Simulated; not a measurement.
**How much do the gradients of H₄NF depend on the method?**

Cell: a COD entry, its atoms then relaxed with PBE in this cell.

```cif
data_H4NF
_symmetry_space_group_name_H-M 'P6_3mc'
_symmetry_Int_Tables_number 186
_cell_length_a 4.4360
_cell_length_b 4.4360
_cell_length_c 7.1580
_cell_angle_alpha 90.000
_cell_angle_beta 90.000
_cell_angle_gamma 120.000
loop_
_atom_site_label
_atom_site_type_symbol
_atom_site_symmetry_multiplicity
_atom_site_Wyckoff_symbol
_atom_site_fract_x
_atom_site_fract_y
_atom_site_fract_z
H1 H 2 b 0.3333 0.6667 0.2273
H3 H 6 c 0.4623 0.5377 0.4231
N N 2 b 0.3333 0.6667 0.3743
F F 2 b 0.3333 0.6667 0.9976
```

One atom of each set is listed.

First run. Method: Kohn–Sham DFT, PBE, plane waves and PAW, scalar-relativistic, 420 eV cutoff, Γ-centred 5×5×3 k-points, Fermi–Dirac smearing 0.02 eV.

```csv
site,V_zz (10²¹ V/m²),η
H1,2.26,0.00
H3,2.31,0.00
N,-0.061,0.00
F,-0.023,0.00
```

Second run. The same atoms and settings, except that the functional is r2SCAN and the cutoff is 500 eV.

Problem. What does the second run give?

Solution. 

| site | V_zz | η | change of V_zz |
| --- | --- | --- | --- |
| H1 | 2.18 | 0.00 | -0.08 |
| H3 | 2.22 | 0.00 | -0.09 |
| N | -0.059 | 0.00 | 0.00 |
| F | <0.005 | – | +0.02 |

The largest change of V_zz is on H3, from 2.31 to 2.22. In per cent, |V_zz| changes by -4 on H (all sites that start above 0.5).

The lattice is static: at room temperature ammonium may turn and average the couplings of its hydrogen.
For the second run: The largest force is 0.4 eV/Å, so the atoms aren't at the calculated equilibrium and relaxing them would move these values.

Timing: of two timed runs behind this (inputs of 12 atoms), the shorter needed 10 s of wall time and the longer 13 s, on one thread of Intel Xeon Platinum 8488C (Sapphire Rapids). Launch command: `dft run input.yaml --threads 1 --pin off --max-ram 2560MiB --backend cpu --events-out ev --progress --plain --runs-dir out`. The hosts were shared, so the times are rough. The program was a development build.
